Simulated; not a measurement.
**TiRu: response to strain**

Aim: deform TiRu (xy engineering shear strain of -1.5 %) and compute stress, forces and field gradients with LAPW, PAW and all-electron datasets made for the crystal.

Method: DFT PBE, scalar-relativistic.

**1. The structure to begin with**

The structure is cubic, space group Pm-3m (No. 221). Conventional cell: a = 3.067 Å, b = 3.067 Å, c = 3.067 Å, α = 90.00°, β = 90.00°, γ = 90.00°. Ti (site symmetry m-3m) has 8 Ru at 2.66 Å as nearest neighbours. Ru (site symmetry m-3m) has 8 Ti at 2.66 Å as nearest neighbours.

As a file:

```
CELL_PARAMETERS angstrom
3.06700 0.00000 0.00000
0.00000 3.06700 0.00000
0.00000 0.00000 3.06700
ATOMIC_POSITIONS crystal
Ti 0.50000 0.50000 0.50000
Ru 0.00000 0.00000 0.00000
```

Atoms are numbered in the order of the input: Ti1, Ru2.

**2. The deformed structure**

Space group Pm-3m before, Cmmm after.

**3. LAPW, all electrons**

input.yaml reads:

```yaml
crystal:
  lattice:
    - [3.067, -0.0230025, 0.0]
    - [-0.0230025, 3.067, 0.0]
    - [0.0, 0.0, 3.067]
  atoms:
    - { symbol: Ti, position: [0.5, 0.5, 0.5] }
    - { symbol: Ru, position: [0.0, 0.0, 0.0] }
kpoints:
  mp_grid: { grid: [12, 12, 12] }
scf:
  occupations: { method: fermi_dirac, width: 0.05 }
hamiltonian:
  xc: pbe
  pseudopotentials: { kind: all_electron, lapw: { basis_error: 0.0005 } }
output:
  forces: true
  stress: true
  eigenvalues: true
```

The log of the run, cut to the lines that bear on the results:

```text
LAPW: plane waves up to 8.775 Å⁻¹, error target 5.0e-4 eV per atom; small_component_spin mean_spin; Ti in spheres of 1.301 Å, 12 of its electrons in bands, Dirac shells []; Ru in spheres of 1.342 Å, 32 of its electrons in bands, Dirac shells []
[...]
Pseudopotentials: kind: all_electron
Pseudopotential: Ti, LAPW, valence charge 12, Koelling and Harmon's equation, gaussian nucleus
Pseudopotential: Ru, LAPW, valence charge 32, Koelling and Harmon's equation, gaussian nucleus
Functional definition: PBE
[...]
Crystal: 2 atoms, lattice volume = 28.848 Å³
Basis set: ecut = 293.35850601593324 eV, 341 PW (Γ), exchange–correlation at level 2
Bands: 27, of which v1, the nominal top of the filled ones, is band 22 counted from 1 (21 counted from 0)
Symmetry: 8 space group operations
Space group: Cmmm (ITA 65), of the structure as read, at distance tolerance 3.1e-5 Å
k-points: 301 of 1728
[...]
SCF iter   1: F=—  HF=-146531.196083 eV  |F-HF|=—  |Δ(HF+E_count)|=         —  Δρ=6.56e-2  dr2=1.44e0  ethr=3.28e-3  ⟨swp⟩=2.0  Hψ=51189  notcnv=0
[...]
the basis was enlarged: its passes take 584.7 KiB over the memory plan, 1 of 1 planned eigensolver slots
[...]
SCF iter  10: F=-146530.015269 eV  HF=-146530.015269 eV  |F-HF|=2.61e-8  |Δ(HF+E_count)|=   6.26e-7  Δρ=1.58e-5  dr2=6.07e-8  ethr=7.66e-9  ⟨swp⟩=2.0  Hψ=24423  notcnv=0
[...]
SCF converged after 10 iterations
Free energy (F): -146530.015269 eV
[...]
E sigma→0 (E₀):  -146530.013184 eV
Entropy (-TS):   -0.004171 eV (-2.085 meV/atom)
Fermi energy:    20.638832 eV
[...]
--- Forces (eV/Å), atoms counted from 1 ---
  atom   1  Ti     0.00000000     0.00000000     0.00000000
  atom   2  Ru    -0.00000000     0.00000000     0.00000000
[...]
--- Stress (GPa, compression-positive) ---
        3.117874       1.335349       0.000000
        1.335349       3.117874       0.000000
        0.000000       0.000000       3.148003
  P = ⅓ Tr σ = 3.1279 GPa (31.279 kbar)
--- Band table (eV; the first three rows and the last of 301) ---
[...]
```

Run time: 86 s. Hardware: 1 thread, shared host.

This run gives: pressure 3.13 GPa; no gap.

**4. PAW on the default files**

Changes to input.yaml since step 3:

```diff
@@ -14,3 +14,3 @@
   xc: pbe
-  pseudopotentials: { kind: all_electron, lapw: { basis_error: 0.0005 } }
+  pseudopotentials: { kind: paw }
 output:
@@ -19 +19,2 @@
   eigenvalues: true
+  efg: { contact_densities: true }
```

The log of the run, cut to the lines that bear on the results:

```text
Ru: output.efg is read without spin–orbit coupling, which moves field gradients at and beside such atoms by some per cent and up to a factor of two; PAW files take it under magnetization.noncollinear and magnetization.spin_orbit
[...]
Pseudopotentials: kind: paw
Pseudopotential: Ti, paw, valence charge 12, recommended cutoff 420 eV (normal)
Pseudopotential: Ru, paw, valence charge 16, recommended cutoff 420 eV (normal)
[... 1 set-up line as earlier in the session ...]
[...]
Crystal: 2 atoms, lattice volume = 28.848 Å³
Basis set: ecut = 420 eV, 579 PW (Γ), exchange–correlation on 48×48×48 points (8 copies of the dense FFT grid, shifted against one another)
Bands: 18, of which v1, the nominal top of the filled ones, is band 14 counted from 1 (13 counted from 0)
[... 2 set-up lines as earlier in the session ...]
k-points: 301 of 1728
[...]
  atom   1  Ti    -0.00000000     0.00000000     0.00000000
  atom   2  Ru    -0.00000000     0.00000000     0.00000000
[...]
--- Stress (GPa, compression-positive) ---
        3.171784       1.335759       0.000000
        1.335759       3.171784       0.000000
        0.000000       0.000000       3.202042
  P = ⅓ Tr σ = 3.1819 GPa (31.819 kbar)
--- PAW observables at the nuclei: V_zz in 10²¹ V/m², potentials from the cell's mean, atoms counted from 1 ---
  atom   1  Ti V_zz =    +0.070903   η = 0.9178   by run symmetry: allowed
            electrostatic potential = -2537.886099 V   contact ρ = 56792.831839 e/Å³
  atom   2  Ru V_zz =    +0.594616   η = 0.9711   by run symmetry: allowed
            electrostatic potential = -6800.590240 V   contact ρ = 719497.460298 e/Å³
--- Band table (eV; the first three rows and the last of 301) ---
  k-point 0: bands = ["-53.3700", "-37.8233", "-23.3311", "-23.3213", "-23.3115", "-13.9587", "-13.9577", "-13.9566", "12.1023", "14.3640", "14.3663", "17.7208", "17.8041", "17.8938", "20.8248", "20.8284", "22.4527", "22.5330"]
[...]
```

It took 12 s on 1 thread, shared host.

In short: pressure 3.18 GPa; no gap; Vzz Ti1 0.07 (η = 0.92), Ru2 0.59 (η = 0.97) (10²¹ V/m²).

**5. All-electron PAW on datasets made for the crystal**

Changes to input.yaml since step 4:

```diff
@@ -14,3 +14,3 @@
   xc: pbe
-  pseudopotentials: { kind: paw }
+  pseudopotentials: { kind: all_electron, datasets: crystal }
 output:
```

The log of the run, cut to the lines that bear on the results:

```text
[...]
band count auto-derived: 13 (N_el = 12.0; filled up to band 6; 10 by the electrons, moments and atoms)
Ru: output.efg is read without spin–orbit coupling, which moves field gradients at and beside such atoms by some per cent and up to a factor of two; PAW files take it under magnetization.noncollinear and magnetization.spin_orbit
[...]
[... 1 set-up line as earlier in the session ...]
Pseudopotential: Ti, paw, valence charge 12, recommended cutoff 320 eV (normal), Koelling and Harmon's equation, gaussian nucleus
Pseudopotential: Ru, paw, valence charge 16, recommended cutoff 320 eV (normal), Koelling and Harmon's equation, gaussian nucleus
[... 1 set-up line as earlier in the session ...]
[...]
Crystal: 2 atoms, lattice volume = 28.848 Å³
Basis set: ecut = 320 eV, 385 PW (Γ), exchange–correlation on 36×36×36 points (8 copies of the dense FFT grid, shifted against one another)
[...]
  atom   1  Ti     0.00000000     0.00000000     0.00000000
  atom   2  Ru     0.00000000     0.00000000     0.00000000
[...]
--- Stress (GPa, compression-positive) ---
        3.118925       1.335734       0.000000
        1.335734       3.118925       0.000000
        0.000000       0.000000       3.149059
  P = ⅓ Tr σ = 3.1290 GPa (31.290 kbar)
  It holds what live shells' own plane waves past their cutoff add
--- PAW observables at the nuclei: V_zz in 10²¹ V/m², potentials from the cell's mean, atoms counted from 1 ---
  atom   1  Ti V_zz =    +0.071062   η = 0.8780   by run symmetry: allowed
            electrostatic potential = -2537.731920 V   contact ρ = 56840.258758 e/Å³
  atom   2  Ru V_zz =    +0.600589   η = 0.9761   by run symmetry: allowed
            electrostatic potential = -6800.752372 V   contact ρ = 719532.722170 e/Å³
--- Band table (eV; the first three rows and the last of 301) ---
  k-point 0: bands = ["13.4058", "15.6683", "15.6706", "19.0264", "19.1095", "19.1992", "22.1304", "22.1340", "23.7571", "23.8374", "23.9215"]
[...]
```

Wall time 28 s (1 thread, shared host).

Read from it: pressure 3.13 GPa; no gap; Vzz Ti1 0.07 (η = 0.88), Ru2 0.60 (η = 0.98) (10²¹ V/m²).

**6. Stress and forces compared**

Stress (GPa, compression positive):

```
          method    xx    yy    zz    yz    xz    xy
            LAPW  3.12  3.12  3.15  0.00  0.00  1.34
             PAW  3.17  3.17  3.20  0.00  0.00  1.34
crystal datasets  3.12  3.12  3.15  0.00  0.00  1.34
```

| method | pressure (GPa) | Vzz Ti1 (10²¹ V/m²) | Vzz Ru2 (10²¹ V/m²) | SCF cycles, all passes | time |
| --- | --- | --- | --- | --- | --- |
| LAPW | 3.13 | – | – | 10 | 86 s |
| PAW | 3.18 | 0.07 | 0.59 | 6 | 12 s |
| crystal datasets | 3.13 | 0.07 | 0.60 | 10 | 28 s |

**7. Summary of results**

| quantity | value |
| --- | --- |
| pressure | LAPW 3.13, PAW 3.18, crystal datasets 3.13 GPa |
| largest shear or deviatoric stress (LAPW) | 1.34 GPa |

What this shows: The largest part of the stress beyond the pressure is 1.34 GPa in size, in the xy component; the atoms are carried along and not relaxed. No run of the undeformed cell stands beside it, so the pressure holds what the given cell had before the change. PAW: stress within 0.05 GPa of LAPW. Crystal datasets: stress within 0.01 GPa of LAPW.
